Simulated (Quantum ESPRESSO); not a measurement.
# Te (P3_121) in Quantum ESPRESSO: notebook

The runs below take Te through single point, with PBE, PBE0.

Everything below comes from runs of Quantum ESPRESSO 7.5. Logs are shortened: lines on timing, memory, paths and dates and some standing lists are left out, and cuts for length are marked.

### 1 The structure

It takes space group P3_121 (No. 152, trigonal). The conventional cell has a = 4.454 Å, b = 4.454 Å, c = 5.924 Å, α = 90.00°, β = 90.00°, γ = 120.00°. Te (site symmetry 2) has 2 Te at 2.86 Å as nearest neighbours.

### 2 Single point, PBE

pw.in reads:

```
&CONTROL
  calculation = 'scf'
  prefix = 'pwscf'
  outdir = './tmp'
  pseudo_dir = './pseudo'
  tprnfor = .true.
  tstress = .true.
  disk_io = 'nowf'
/
&SYSTEM
  ibrav = 0
  nat = 3
  ntyp = 1
  ecutwfc = 70
  nbnd = 33
  occupations = 'smearing'
  smearing = 'fd'
  degauss = 0.00367493
/
&ELECTRONS
  conv_thr = 6d-10
  electron_maxstep = 120
  mixing_beta = 0.5
/
ATOMIC_SPECIES
Te   127.6000 Te_ONCV_PBE-1.2.upf
CELL_PARAMETERS angstrom
   4.4540000000    0.0000000000    0.0000000000
  -2.2270000000    3.8572771485    0.0000000000
   0.0000000000    0.0000000000    5.9240000000
ATOMIC_POSITIONS crystal
Te     0.7310000000    0.7310000000    0.0000000000
Te     0.0000000000    0.2690000000    0.6666666667
Te     0.2690000000    0.0000000000    0.3333333333
K_POINTS automatic
3 3 2 0 0 0
```

Potentials or basis: SG15 PBE 1.2.

The run is started by

```
> OMP_NUM_THREADS=1 mpirun -n 2 pw.x -in pw.in > pw.out
```

pw.out:

```text
This program is part of the open-source Quantum ESPRESSO suite
     for quantum simulation of materials; please cite
         "P. Giannozzi et al., J. Phys.:Condens. Matter 21 395502 (2009);
         "P. Giannozzi et al., J. Phys.:Condens. Matter 29 465901 (2017);
         "P. Giannozzi et al., J. Chem. Phys. 152 154105 (2020);
     in publications or presentations arising from this work. More details at

     Message from routine setup:
     using ibrav=0 with symmetry is DISCOURAGED, use correct ibrav instead

     Subspace diagonalization in iterative solution of the eigenvalue problem:
     a serial algorithm will be used

     --------------------
     sticks:   dense  smooth     PW     G-vecs:    dense   smooth      PW
     Min         684     684    189                27176    27176    4101
     Max         685     685    190                27183    27183    4108
     Sum        1369    1369    379                54359    54359    8209

     Using Slab Decomposition

     bravais-lattice index     =            0
     lattice parameter (alat)  =       8.4168  a.u.
     unit-cell volume          =     686.8196 (a.u.)^3
     number of atoms/cell      =            3
     number of atomic types    =            1
     number of electrons       =        48.00
     number of Kohn-Sham states=           33
     kinetic-energy cutoff     =      70.0000  Ry
     charge density cutoff     =     280.0000  Ry
     scf convergence threshold =      6.0E-10
     mixing beta               =       0.5000
     number of iterations used =            8  plain     mixing
     Exchange-correlation= PBE
                           (   1   4   3   4   0   0   0)

     celldm(1)=   8.416840  celldm(2)=   0.000000  celldm(3)=   0.000000
     celldm(4)=   0.000000  celldm(5)=   0.000000  celldm(6)=   0.000000

     crystal axes: (cart. coord. in units of alat)
               a(1) = (   1.000000   0.000000   0.000000 )
               a(2) = (  -0.500000   0.866025   0.000000 )
               a(3) = (   0.000000   0.000000   1.330040 )

     reciprocal axes: (cart. coord. in units 2 pi/alat)
               b(1) = (  1.000000  0.577350 -0.000000 )
               b(2) = (  0.000000  1.154701  0.000000 )
               b(3) = (  0.000000 -0.000000  0.751857 )

     PseudoPot. # 1 for Te read from file:
     Te_ONCV_PBE-1.2.upf
     Pseudo is Norm-conserving, Zval = 16.0
     Generated using ONCVPSP code by D. R. Hamann
     Using radial grid of  602 points,  6 beta functions with:
                l(1) =   0
                l(2) =   0
                l(3) =   1
                l(4) =   1
                l(5) =   2
                l(6) =   2

     atomic species   valence    mass     pseudopotential
     Te               16.00   127.60000     Te( 1.00)

      6 Sym. Ops. (no inversion) found ( 4 have fractional translation)

   Cartesian axes

     site n.     atom                  positions (alat units)
         1        Te     tau(   1) = (   0.3655000   0.6330646   0.0000000  )
         2        Te     tau(   2) = (  -0.1345000   0.2329608   0.8866936  )
         3        Te     tau(   3) = (   0.2690000   0.0000000   0.4433468  )

     number of k points=     6  Fermi-Dirac smearing, width (Ry)=  0.0037
                       cart. coord. in units 2pi/alat
        k(    1) = (   0.0000000   0.0000000   0.0000000), wk =   0.1111111
        k(    2) = (   0.0000000   0.0000000  -0.3759284), wk =   0.1111111
        k(    3) = (   0.0000000   0.3849002   0.0000000), wk =   0.6666667
        k(    4) = (   0.0000000   0.3849002  -0.3759284), wk =   0.6666667
        k(    5) = (   0.3333333   0.5773503   0.0000000), wk =   0.2222222
        k(    6) = (   0.3333333   0.5773503  -0.3759284), wk =   0.2222222

     Dense  grid:    54359 G-vectors     FFT dimensions: (  45,  45,  60)

     Initial potential from superposition of free atoms

     starting charge      47.8835, renormalised to      48.0000
     Starting wfcs are random

     Self-consistent Calculation

     iteration #  1     ecut=    70.00 Ry     beta= 0.50
     Davidson diagonalization with overlap
     ethr =  1.00E-02,  avg # of iterations =  8.5

     Threshold (ethr) on eigenvalues was too large:
     Diagonalizing with lowered threshold

     Davidson diagonalization with overlap
     ethr =  6.12E-05,  avg # of iterations =  7.0

     total energy              =    -524.32089876 Ry
     estimated scf accuracy    <       0.02141568 Ry

     iteration #  2     ecut=    70.00 Ry     beta= 0.50
     Davidson diagonalization with overlap
     ethr =  4.46E-05,  avg # of iterations =  2.0
[... 36 lines left out ...]
     total energy              =    -524.32317651 Ry
     estimated scf accuracy    <          2.6E-09 Ry

     iteration #  8     ecut=    70.00 Ry     beta= 0.50
     Davidson diagonalization with overlap
     ethr =  5.36E-12,  avg # of iterations =  2.0

     End of self-consistent calculation

          k = 0.0000 0.0000 0.0000 (  6761 PWs)   bands (ev):

   -27.6929 -27.6929 -27.6463 -27.6445 -27.6445 -27.5729 -27.4789 -27.4750
   -27.4750 -27.4409 -27.4388 -27.4388 -27.4084 -27.3842 -27.3842  -3.8768
    -0.5783  -0.5783   6.6788   6.9896   6.9896   8.0666   8.0666   8.8945
    10.7536  10.7536  11.3460  14.7627  14.7627  15.7588  16.0924  16.0924
    16.3862

          k = 0.0000 0.0000-0.3759 (  6822 PWs)   bands (ev):

   -27.7155 -27.6554 -27.6554 -27.6537 -27.6094 -27.6094 -27.4791 -27.4791
   -27.4697 -27.4408 -27.4393 -27.4393 -27.3935 -27.3935 -27.3852  -2.9878
    -2.9878   1.5172   5.7924   7.0744   7.0744   8.4290   8.7240   8.7240
    10.1999  10.2172  10.2172  13.7780  15.0211  15.0211  16.8894  17.5617
    17.5617

          k = 0.0000 0.3849 0.0000 (  6774 PWs)   bands (ev):

   -27.6914 -27.6896 -27.6467 -27.6439 -27.6429 -27.5742 -27.4816 -27.4739
   -27.4728 -27.4424 -27.4400 -27.4366 -27.4199 -27.3842 -27.3762  -3.2021
    -0.9731  -0.4124   4.9014   5.5371   6.1371   7.3722   8.7910   8.9409
    10.5711  10.7312  12.4902  13.0793  15.7521  16.9042  17.7758  18.3006
    19.1449

          k = 0.0000 0.3849-0.3759 (  6806 PWs)   bands (ev):

   -27.7149 -27.6549 -27.6541 -27.6514 -27.6091 -27.6080 -27.4806 -27.4793
   -27.4681 -27.4443 -27.4385 -27.4366 -27.4035 -27.4001 -27.3730  -2.5388
    -2.3460   0.2801   4.6528   6.0729   6.3902   7.4723   7.7412   8.6784
    11.2135  11.7198  12.0075  14.2390  15.3082  16.6529  16.9987  17.7431
    18.3249

          k = 0.3333 0.5774 0.0000 (  6825 PWs)   bands (ev):

   -27.6895 -27.6895 -27.6467 -27.6430 -27.6430 -27.5743 -27.4827 -27.4727
   -27.4727 -27.4418 -27.4418 -27.4355 -27.4244 -27.3789 -27.3789  -2.6371
    -0.9462  -0.9462   5.2558   5.2558   6.6593   6.6593   6.7982   7.0331
    12.6118  12.6118  12.8983  14.6359  15.6077  15.6077  18.4458  18.4458
    18.9817

          k = 0.3333 0.5774-0.3759 (  6780 PWs)   bands (ev):

   -27.7143 -27.6539 -27.6539 -27.6507 -27.6081 -27.6081 -27.4804 -27.4804
   -27.4674 -27.4454 -27.4370 -27.4370 -27.4051 -27.4051 -27.3687  -2.0509
    -2.0509  -0.3645   4.5687   4.7237   4.7237   8.7857   9.7433   9.7433
     9.9157  11.0552  11.0552  15.7036  16.3000  16.3000  16.8965  17.3350
    17.3350

     the Fermi energy is     9.8498 ev

!    total energy              =    -524.32317651 Ry
     estimated scf accuracy    <          1.3E-10 Ry
     smearing contrib. (-TS)   =      -0.00098127 Ry
     internal energy E=F+TS    =    -524.32219524 Ry

     The total energy is F=E-TS. E is the sum of the following terms:
     one-electron contribution =    -248.95713499 Ry
     hartree contribution      =     132.92591059 Ry
     xc contribution           =     -55.47586016 Ry
     ewald contribution        =    -352.81511069 Ry

     convergence has been achieved in   8 iterations

     Forces acting on atoms (cartesian axes, Ry/au):

     atom    1 type  1   force =     0.00152060    0.00263375   -0.00000000
     atom    2 type  1   force =     0.00152060   -0.00263375    0.00000000
     atom    3 type  1   force =    -0.00304119    0.00000000    0.00000000

     Total force =     0.005267     Total SCF correction =     0.000042

     Computing stress (Cartesian axis) and pressure

          total   stress  (Ry/bohr**3)                   (kbar)     P=       20.68
   0.00014466   0.00000000  -0.00000000           21.28        0.00       -0.00
   0.00000000   0.00014466  -0.00000000            0.00       21.28       -0.00
  -0.00000000  -0.00000000   0.00013247           -0.00       -0.00       19.49

=------------------------------------------------------------------------------=
   JOB DONE.
=------------------------------------------------------------------------------=
```

Wall time 11 s (2 MPI ranks of Arm Neoverse V2, shared host); peak memory 0.16 GiB.

Results:

* Free energy: -7133.7802 eV
* Pressure: 2.1 GPa
* Largest force: 0.078 eV/Å

Forces in eV/Å, atoms in the order of the input:
```
Te   0.039  0.068  0.000
Te   0.039 -0.068  0.000
Te  -0.078  0.000  0.000
```

Stress tensor (GPa, compression positive):
```
2.13 0.00 0.00
0.00 2.13 0.00
0.00 0.00 1.95
```

Caveat: the k mesh is coarse (spacing up to 0.54 Å⁻¹), so the values aren't converged.

(Part 1 of 2 ends here.)
